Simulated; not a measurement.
# BW: computed properties

Theory: DFT PBE, scalar-relativistic, plane waves, PAW.

Cutoff 420 eV; k points 14×14×14 on the computed 4-atom cell (Γ-centred); Gaussian smearing, width 0.10 eV; no spin polarisation.

The structure is relaxed at this level of theory with its symmetry kept. Whether it is the stable form of this composition wasn't checked.

It takes space group Cmcm (No. 63, orthorhombic). The conventional cell has a = 3.179 Å, b = 8.509 Å, c = 3.102 Å, α = 90.00°, β = 90.00°, γ = 90.00°. B (site symmetry m2m) has 2 B at 1.87 Å as nearest neighbours. Around W (site symmetry m2m) lie 7 B at 2.33 to 2.51 Å.

```json
{
  "Volume per atom": "10.49 Å³",
  "Formation energy from the elements' standard states (uncorrected)": "-0.359 eV/atom",
  "Kohn–Sham band gap": "none (metal)",
  "Density of states at the Fermi level": "1.68 states/eV per cell",
  "Löwdin character within 0.5 eV of the Fermi level": "W 5d 84 %, B 2p 12 %",
  "Bader charges (e)": "B (2 in the cell) -0.76, W (2 in the cell) 0.76"
}
```

Spin-orbit coupling is left out, which matters for the bands of heavy elements.

Cost: 1 run of about 2 core-minutes, on Arm Neoverse V2 (shared hosts).